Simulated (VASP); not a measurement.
A run of VASP 6.6.1 is set up as follows.

File INCAR:

```
ALGO = Normal
EDIFF = 1E-6
ENCUT = 900
GGA = PE
ISIF = 2
ISMEAR = 1
IVDW = 1
LASPH = True
LCHARG = True
LREAL = False
LVHAR = True
LWAVE = False
NELM = 60
PREC = Accurate
SIGMA = 0.1
```

File KPOINTS:

```
k-points
0
Gamma
  8 8 4
```

POSCAR

```
MgAl2Ge2
1.0
    4.0935563023      0.0000000000      0.0000000000
   -2.0467781512      3.5451237496      0.0000000000
    0.0000000000      0.0000000000      6.7541186000
Ge Al Mg
2 2 1
Direct
    0.3333333333      0.6666666667      0.2430492200
    0.6666666667      0.3333333333      0.7569507800
    0.3333333333      0.6666666667      0.6324122400
    0.6666666667      0.3333333333      0.3675877600
    0.0000000000      0.0000000000      0.0000000000
```

Potentials or basis: VASP PAW PBE potentials, release 64 (Ge_h, Al, Mg).

The run is started by

```sh
$ cat potpaw_PBE.64/Ge_h/POTCAR potpaw_PBE.64/Al/POTCAR potpaw_PBE.64/Mg/POTCAR > POTCAR
$ mpirun -np 1 vasp_std > vasp.out
```

(1) Estimate the dispersion energy per atom.

(2) Estimate the pressure.

(3) What does it give for the band gap on the k mesh?

(4) Predict the largest force.

Answers

(1) -0.297 eV.

(2) -0.7 GPa.

(3) none (metal or under the smearing width).

(4) 0.199 eV/Å.

Caveat: atom-pairwise D2, TS and ULG terms overbind metals; pairwise dispersion overbinds metals, which lowers pressure and volume.

Run time: the VASP run behind this (5 atoms in its input) took 1.7 min of wall time on one MPI rank of AMD EPYC 9R14 (Zen 4). The host was shared with other jobs.
